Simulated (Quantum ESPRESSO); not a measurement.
# InP (P6_3mc) in Quantum ESPRESSO: settings compared

The runs below take InP through dielectric tensor, with WC, BLYP, AM05.

All numbers are computed with Quantum ESPRESSO 7.5; they aren't measurements. Logs are shortened: lines on timing, memory, paths and dates and some standing lists are left out, and cuts for length are marked.

## (1) The structure

The structure is hexagonal, space group P6_3mc (No. 186). Conventional cell: a = 4.168 Å, b = 4.168 Å, c = 6.840 Å, α = 90.00°, β = 90.00°, γ = 120.00°. In (site symmetry 3m) has 4 P at 2.55 to 2.56 Å as nearest neighbours. P (site symmetry 3m) has 4 In at 2.55 to 2.56 Å as nearest neighbours.

Measurements of this composition are mostly on another form, of space group No. 216.

## (2) Dielectric tensor, WC

Contents of pw.in:

```
&CONTROL
  calculation = 'scf'
  prefix = 'pwscf'
  outdir = './tmp'
  pseudo_dir = './pseudo'
  tprnfor = .true.
  tstress = .true.
  disk_io = 'low'
/
&SYSTEM
  ibrav = 0
  celldm(1) = 8
  nat = 4
  ntyp = 2
  ecutwfc = 70
  nbnd = 26
  input_dft = 'wc'
  occupations = 'smearing'
  smearing = 'fd'
  degauss = 0.00367493
/
&ELECTRONS
  conv_thr = 8d-10
  electron_maxstep = 120
  mixing_beta = 0.5
/
ATOMIC_SPECIES
In   114.8180 In.upf
P     30.9738 P.upf
CELL_PARAMETERS alat
  0.9845734489840   0.0000000000000   0.0000000000000
 -0.4922867244802   0.8526656187018   0.0000000000000
  0.0000000000000   0.0000000000000   1.6157134909325
ATOMIC_POSITIONS crystal
In     0.3333333333    0.6666666667    0.0001962500
In     0.6666666667    0.3333333333    0.5001962500
P      0.3333333333    0.6666666667    0.3748047500
P      0.6666666667    0.3333333333    0.8748047500
K_POINTS automatic
6 6 4 0 0 1
```

Contents of gamma.in:

```
&CONTROL
  calculation = 'bands'
  prefix = 'pwscf'
  outdir = './tmp'
  pseudo_dir = './pseudo'
  disk_io = 'low'
  verbosity = 'high'
/
&SYSTEM
  ibrav = 0
  celldm(1) = 8
  nat = 4
  ntyp = 2
  ecutwfc = 70
  nbnd = 26
  input_dft = 'wc'
  occupations = 'smearing'
  smearing = 'fd'
  degauss = 0.00367493
/
&ELECTRONS
  conv_thr = 1d-08
  electron_maxstep = 120
  mixing_beta = 0.5
  diago_full_acc = .true.
  startingwfc = 'random'
/
ATOMIC_SPECIES
In   114.8180 In.upf
P     30.9738 P.upf
CELL_PARAMETERS alat
  0.9845734489840   0.0000000000000   0.0000000000000
 -0.4922867244802   0.8526656187018   0.0000000000000
  0.0000000000000   0.0000000000000   1.6157134909325
ATOMIC_POSITIONS crystal
In     0.3333333333    0.6666666667    0.0001962500
In     0.6666666667    0.3333333333    0.5001962500
P      0.3333333333    0.6666666667    0.3748047500
P      0.6666666667    0.3333333333    0.8748047500
K_POINTS crystal
1
0.0 0.0 0.0 1
```

Contents of scf2.in:

```
&CONTROL
  calculation = 'scf'
  prefix = 'pwscf'
  outdir = './tmp'
  pseudo_dir = './pseudo'
  tprnfor = .true.
  tstress = .true.
  disk_io = 'low'
/
&SYSTEM
  ibrav = 0
  celldm(1) = 8
  nat = 4
  ntyp = 2
  ecutwfc = 70
  nbnd = 26
  input_dft = 'wc'
  occupations = 'fixed'
/
&ELECTRONS
  conv_thr = 1d-13
  electron_maxstep = 120
  mixing_beta = 0.5
  startingpot = 'file'
/
ATOMIC_SPECIES
In   114.8180 In.upf
P     30.9738 P.upf
CELL_PARAMETERS alat
  0.9845734489840   0.0000000000000   0.0000000000000
 -0.4922867244802   0.8526656187018   0.0000000000000
  0.0000000000000   0.0000000000000   1.6157134909325
ATOMIC_POSITIONS crystal
In     0.3333333333    0.6666666667    0.0001962500
In     0.6666666667    0.3333333333    0.5001962500
P      0.3333333333    0.6666666667    0.3748047500
P      0.6666666667    0.3333333333    0.8748047500
K_POINTS automatic
6 6 4 0 0 1
```

Contents of ph.in:

```
dielectric of InP
&INPUTPH
  prefix = 'pwscf'
  outdir = './tmp'
  tr2_ph = 1d-18
  fildyn = 'dyn'
  niter_ph = 90
  alpha_mix(1) = 0.7
  epsil = .true.
  trans = .false.
  zeu = .true.
/
0.0000000000 0.0000000000 0.0000000000
```

Potentials or basis: PseudoDojo 0.4.1 SR PBE standard.

Command:

```
> OMP_NUM_THREADS=1 pw.x -in pw.in > pw.out
> OMP_NUM_THREADS=1 pw.x -in gamma.in > gamma.out
> OMP_NUM_THREADS=1 pw.x -in scf2.in > scf2.out
> OMP_NUM_THREADS=1 ph.x -in ph.in > ph.out
```

pw.out:

```text
This program is part of the open-source Quantum ESPRESSO suite
     for quantum simulation of materials; please cite
         "P. Giannozzi et al., J. Phys.:Condens. Matter 21 395502 (2009);
         "P. Giannozzi et al., J. Phys.:Condens. Matter 29 465901 (2017);
         "P. Giannozzi et al., J. Chem. Phys. 152 154105 (2020);
     in publications or presentations arising from this work. More details at

     IMPORTANT: XC functional enforced from input :
     Exchange-correlation= WC
                           (   1   4  11   4   0   0   0)
     Any further DFT definition will be discarded
     Please, verify this is what you really want

     Message from routine setup:
     using ibrav=0 with symmetry is DISCOURAGED, use correct ibrav instead

     G-vector sticks info
     --------------------
     sticks:   dense  smooth     PW     G-vecs:    dense   smooth      PW
     Sum        1189    1189    349                54837    54837    8389

     Using Slab Decomposition

     bravais-lattice index     =            0
     lattice parameter (alat)  =       8.0000  a.u.
     unit-cell volume          =     694.4823 (a.u.)^3
     number of atoms/cell      =            4
     number of atomic types    =            2
     number of electrons       =        36.00
     number of Kohn-Sham states=           26
     kinetic-energy cutoff     =      70.0000  Ry
     charge density cutoff     =     280.0000  Ry
     scf convergence threshold =      8.0E-10
     mixing beta               =       0.5000
     number of iterations used =            8  plain     mixing
     Exchange-correlation= WC
                           (   1   4  11   4   0   0   0)

     celldm(1)=   8.000000  celldm(2)=   0.000000  celldm(3)=   0.000000
     celldm(4)=   0.000000  celldm(5)=   0.000000  celldm(6)=   0.000000

     crystal axes: (cart. coord. in units of alat)
               a(1) = (   0.984573   0.000000   0.000000 )
               a(2) = (  -0.492287   0.852666   0.000000 )
               a(3) = (   0.000000   0.000000   1.615713 )

     reciprocal axes: (cart. coord. in units 2 pi/alat)
               b(1) = (  1.015668  0.586396 -0.000000 )
               b(2) = (  0.000000  1.172793  0.000000 )
               b(3) = (  0.000000 -0.000000  0.618922 )

     PseudoPot. # 1 for In read from file:
     In.upf
     Pseudo is Norm-conserving + core correction, Zval = 13.0
     Generated using ONCVPSP code by D. R. Hamann
     Using radial grid of 1964 points,  6 beta functions with:
                l(1) =   0
                l(2) =   0
                l(3) =   1
                l(4) =   1
                l(5) =   2
                l(6) =   2

     PseudoPot. # 2 for P  read from file:
     P.upf
     Pseudo is Norm-conserving + core correction, Zval =  5.0
     Generated using ONCVPSP code by D. R. Hamann
     Using radial grid of 1298 points,  6 beta functions with:
                l(1) =   0
                l(2) =   0
                l(3) =   1
                l(4) =   1
                l(5) =   2
                l(6) =   2

     atomic species   valence    mass     pseudopotential
     In               13.00   114.81800     In( 1.00)
     P                 5.00    30.97380     P ( 1.00)

     12 Sym. Ops. (no inversion) found ( 6 have fractional translation)

   Cartesian axes

     site n.     atom                  positions (alat units)
         1        In     tau(   1) = (  -0.0000000   0.5684437   0.0003171  )
         2        In     tau(   2) = (   0.4922867   0.2842219   0.8081738  )
         3        P      tau(   3) = (  -0.0000000   0.5684437   0.6055771  )
         4        P      tau(   4) = (   0.4922867   0.2842219   1.4134338  )

     number of k points=    14  Fermi-Dirac smearing, width (Ry)=  0.0037
                       cart. coord. in units 2pi/alat
        k(    1) = (   0.0000000   0.0000000   0.0773652), wk =   0.0277778
        k(    2) = (   0.0000000   0.0000000   0.2320956), wk =   0.0277778
        k(    3) = (   0.0000000   0.1954654   0.0773652), wk =   0.1666667
        k(    4) = (   0.0000000   0.1954654   0.2320956), wk =   0.1666667
        k(    5) = (   0.0000000   0.3909309   0.0773652), wk =   0.1666667
        k(    6) = (   0.0000000   0.3909309   0.2320956), wk =   0.1666667
        k(    7) = (   0.0000000  -0.5863963   0.0773652), wk =   0.0833333
        k(    8) = (   0.0000000  -0.5863963   0.2320956), wk =   0.0833333
        k(    9) = (   0.1692780   0.2931982   0.0773652), wk =   0.1666667
        k(   10) = (   0.1692780   0.2931982   0.2320956), wk =   0.1666667
        k(   11) = (   0.1692780   0.4886636   0.0773652), wk =   0.3333333
        k(   12) = (   0.1692780   0.4886636   0.2320956), wk =   0.3333333
        k(   13) = (   0.3385561   0.5863963   0.0773652), wk =   0.0555556
        k(   14) = (   0.3385561   0.5863963   0.2320956), wk =   0.0555556

     Dense  grid:    54837 G-vectors     FFT dimensions: (  45,  45,  72)

     Initial potential from superposition of free atoms

     starting charge      35.9919, renormalised to      36.0000
     Starting wfcs are   26 randomized atomic wfcs

     Self-consistent Calculation

     iteration #  1     ecut=    70.00 Ry     beta= 0.50
     Davidson diagonalization with overlap
     ethr =  1.00E-02,  avg # of iterations =  4.9

     Threshold (ethr) on eigenvalues was too large:
     Diagonalizing with lowered threshold

     Davidson diagonalization with overlap
     ethr =  4.97E-04,  avg # of iterations =  1.8

     total energy              =    -293.13720936 Ry
     estimated scf accuracy    <       0.18114132 Ry

     iteration #  2     ecut=    70.00 Ry     beta= 0.50
     Davidson diagonalization with overlap
     ethr =  5.03E-04,  avg # of iterations =  2.0

     total energy              =    -293.17615770 Ry
     estimated scf accuracy    <       0.01229346 Ry

     iteration #  3     ecut=    70.00 Ry     beta= 0.50
     Davidson diagonalization with overlap
     ethr =  3.41E-05,  avg # of iterations =  4.6

     total energy              =    -293.17681220 Ry
     estimated scf accuracy    <       0.00240343 Ry

     iteration #  4     ecut=    70.00 Ry     beta= 0.50
     Davidson diagonalization with overlap
     ethr =  6.68E-06,  avg # of iterations =  3.6

     total energy              =    -293.17694277 Ry
     estimated scf accuracy    <       0.00008538 Ry

     iteration #  5     ecut=    70.00 Ry     beta= 0.50
     Davidson diagonalization with overlap
     ethr =  2.37E-07,  avg # of iterations =  3.8

     total energy              =    -293.17697187 Ry
     estimated scf accuracy    <       0.00000171 Ry

     iteration #  6     ecut=    70.00 Ry     beta= 0.50
     Davidson diagonalization with overlap
     ethr =  4.75E-09,  avg # of iterations =  4.5

     total energy              =    -293.17697326 Ry
     estimated scf accuracy    <       0.00000046 Ry

     iteration #  7     ecut=    70.00 Ry     beta= 0.50
     Davidson diagonalization with overlap
     ethr =  1.29E-09,  avg # of iterations =  2.0

     total energy              =    -293.17697342 Ry
     estimated scf accuracy    <       0.00000010 Ry

     iteration #  8     ecut=    70.00 Ry     beta= 0.50
     Davidson diagonalization with overlap
     ethr =  2.69E-10,  avg # of iterations =  1.9

     total energy              =    -293.17697343 Ry
     estimated scf accuracy    <          7.0E-09 Ry

     iteration #  9     ecut=    70.00 Ry     beta= 0.50
     Davidson diagonalization with overlap
     ethr =  1.94E-11,  avg # of iterations =  4.0

     End of self-consistent calculation

          k = 0.0000 0.0000 0.0774 (  6863 PWs)   bands (ev):

    -7.5093  -7.4065  -7.3952  -7.3952  -7.3758  -7.3758  -7.2734  -7.2734
    -7.2437  -7.2437  -4.6093  -3.0780   1.2458   5.8287   5.8287   6.0549
     6.7710   6.7710   7.8983   7.9199  10.7116  10.7116  10.8798  12.0879
    12.0879  14.0535

          k = 0.0000 0.0000 0.2321 (  6892 PWs)   bands (ev):

    -7.4797  -7.4371  -7.3905  -7.3905  -7.3825  -7.3825  -7.2637  -7.2637
    -7.2514  -7.2514  -4.2723  -3.6734   2.4518   4.1970   6.0700   6.0700
     6.4552   6.4552   8.2303   8.6128  11.0204  11.0204  11.1699  11.5607
    11.5607  12.6754

          k = 0.0000 0.1955 0.0774 (  6878 PWs)   bands (ev):

    -7.5237  -7.4327  -7.3885  -7.3830  -7.3609  -7.3603  -7.2788  -7.2718
    -7.2523  -7.2405  -4.3383  -2.8766   1.3543   4.3740   4.7931   5.4150
     6.3221   6.4835   8.7079   9.0256  10.5269  11.1417  11.2024  12.0393
    12.8855  13.2535

          k = 0.0000 0.1955 0.2321 (  6886 PWs)   bands (ev):

    -7.4984  -7.4615  -7.3790  -7.3769  -7.3683  -7.3674  -7.2701  -7.2622
    -7.2593  -7.2493  -4.0152  -3.4417   2.3950   3.7287   4.8179   5.6125
     5.6811   6.1151   9.1047   9.4461  10.4392  11.0558  11.6457  11.6619
    12.3037  12.7408

          k = 0.0000 0.3909 0.0774 (  6878 PWs)   bands (ev):

    -7.5524  -7.4902  -7.3706  -7.3652  -7.3314  -7.3310  -7.2884  -7.2663
    -7.2601  -7.2331  -3.6193  -2.4451   1.2380   2.8201   3.3630   4.7954
     5.5926   5.9761   8.6248   9.1223  10.7277  11.3892  11.6369  13.0439
    13.5612  14.2445

          k = 0.0000 0.3909 0.2321 (  6878 PWs)   bands (ev):

    -7.5342  -7.5086  -7.3619  -7.3542  -7.3462  -7.3401  -7.2777  -7.2682
    -7.2536  -7.2424  -3.3466  -2.8764   1.6145   2.2268   4.2410   5.0847
     5.3873   5.5623   8.4668   9.0816  10.2162  10.9730  12.4611  12.9876
    13.5605  13.6406

          k = 0.0000-0.5864 0.0774 (  6850 PWs)   bands (ev):

    -7.5660  -7.5186  -7.3631  -7.3599  -7.3186  -7.3172  -7.2936  -7.2701
    -7.2498  -7.2281  -3.0010  -2.3470   0.9872   1.8024   3.4941   4.5420
     4.9785   5.7540   8.5676   8.9106  10.5781  11.6273  11.7683  12.5114
    14.3851  15.7446

          k = 0.0000-0.5864 0.2321 (  6860 PWs)   bands (ev):

    -7.5513  -7.5319  -7.3567  -7.3460  -7.3398  -7.3286  -7.2788  -7.2672
    -7.2455  -7.2368  -2.8199  -2.5458   0.9746   1.3096   4.4729   4.8383
     5.3091   5.3281   8.2354   8.6744  10.1677  10.2730  12.5905  13.2146
    14.1175  14.5738

          k = 0.1693 0.2932 0.0774 (  6889 PWs)   bands (ev):

    -7.5415  -7.4744  -7.3725  -7.3725  -7.3414  -7.3395  -7.2810  -7.2731
    -7.2564  -7.2385  -3.8380  -2.5493   1.3678   3.3938   3.6008   4.5173
     5.7291   5.9048   9.3324   9.9087  10.6267  10.8348  11.7203  12.0754
    13.3127  13.5416

          k = 0.1693 0.2932 0.2321 (  6866 PWs)   bands (ev):

    -7.5219  -7.4941  -7.3669  -7.3644  -7.3489  -7.3462  -7.2735  -7.2712
    -7.2546  -7.2476  -3.5460  -3.0348   1.9599   2.7261   4.3645   4.7829
     5.2871   5.5073   9.2842   9.9773  10.7663  10.8397  11.5431  11.9849
    12.6749  13.4176

          k = 0.1693 0.4887 0.0774 (  6859 PWs)   bands (ev):

    -7.5542  -7.5150  -7.3682  -7.3541  -7.3270  -7.3223  -7.2845  -7.2698
    -7.2559  -7.2357  -3.0601  -2.2981   1.1217   2.0510   3.4606   3.9528
     5.0393   5.1321   9.5880   9.9582  10.2535  11.5114  11.9911  13.0614
    13.6941  14.2436

          k = 0.1693 0.4887 0.2321 (  6854 PWs)   bands (ev):

    -7.5416  -7.5254  -7.3545  -7.3501  -7.3394  -7.3328  -7.2759  -7.2685
    -7.2516  -7.2447  -2.8590  -2.5431   1.1725   1.5470   3.9627   4.5377
     4.7337   5.4600   8.9188   9.6311  10.6017  11.0403  11.6070  12.8939
    13.6165  13.8269

          k = 0.3386 0.5864 0.0774 (  6837 PWs)   bands (ev):

    -7.5368  -7.5368  -7.3724  -7.3313  -7.3313  -7.3280  -7.2720  -7.2670
    -7.2670  -7.2434  -2.4865  -2.4865   1.4630   1.4630   2.9763   4.4155
     4.4184   4.4184   9.4533  10.7354  10.7354  12.5748  12.5748  12.9246
    13.9694  13.9694

          k = 0.3386 0.5864 0.2321 (  6891 PWs)   bands (ev):

    -7.5349  -7.5349  -7.3550  -7.3375  -7.3375  -7.3361  -7.2686  -7.2613
    -7.2613  -7.2572  -2.4612  -2.4612   1.1746   1.1746   3.3105   3.8831
     5.1889   5.1889   9.4804   9.4804  10.5725  12.1318  12.3015  12.3015
    14.3658  14.3658

     the Fermi energy is     7.3397 ev

!    total energy              =    -293.17697343 Ry
     estimated scf accuracy    <          2.5E-10 Ry
     smearing contrib. (-TS)   =      -0.00000006 Ry
     internal energy E=F+TS    =    -293.17697337 Ry

     The total energy is F=E-TS. E is the sum of the following terms:
     one-electron contribution =    -101.58050133 Ry
     hartree contribution      =      74.28017634 Ry
     xc contribution           =     -87.92974518 Ry
     ewald contribution        =    -177.94690321 Ry

     convergence has been achieved in   9 iterations

     Forces acting on atoms (cartesian axes, Ry/au):

     atom    1 type  1   force =    -0.00000000    0.00000000   -0.00007417
     atom    2 type  1   force =     0.00000000    0.00000000   -0.00007417
     atom    3 type  2   force =     0.00000000    0.00000000    0.00007417
     atom    4 type  2   force =    -0.00000000   -0.00000000    0.00007417

     Total force =     0.000148     Total SCF correction =     0.000002

     Computing stress (Cartesian axis) and pressure

          total   stress  (Ry/bohr**3)                   (kbar)     P=       -4.54
  -0.00003038   0.00000000   0.00000000           -4.47        0.00        0.00
   0.00000000  -0.00003038   0.00000000            0.00       -4.47        0.00
   0.00000000   0.00000000  -0.00003184            0.00        0.00       -4.68

=------------------------------------------------------------------------------=
   JOB DONE.
=------------------------------------------------------------------------------=
```

Run time: 13 min. Hardware: 1 thread of Arm Neoverse V1, shared host; peak memory 0.14 GiB.

What came out:

| Quantity | Value |
| --- | --- |
| Free energy | -3988.8759 eV |
| Pressure | -0.5 GPa |
| Electronic dielectric tensor (diagonal) | 13.77, 13.77, 10.53 |
| Born charges (mean of the diagonal) | In +2.47; P -2.64 e |

Electronic dielectric tensor:
```
13.77  0.00  0.00
 0.00 13.77  0.00
 0.00  0.00 10.53
```

Born effective charge tensors (e):
atom 1, In
```
2.41 0.00 0.00
0.00 2.41 0.00
0.00 0.00 2.57
```
atom 2, In
```
2.41 0.00 0.00
0.00 2.41 0.00
0.00 0.00 2.57
```
atom 3, P
```
-2.68  0.00  0.00
 0.00 -2.68  0.00
 0.00  0.00 -2.54
```
atom 4, P
```
-2.68  0.00  0.00
 0.00 -2.68  0.00
 0.00  0.00 -2.54
```

Caveat: the mesh is thin for the dielectric tensor, Born charges and intensities, which usually come out too large; the potentials were made for another functional, which shifts forces and pressure; the Born charges break their sum rule by 0.34 e, a sign of too thin a mesh.

[end of part 1 of 3]
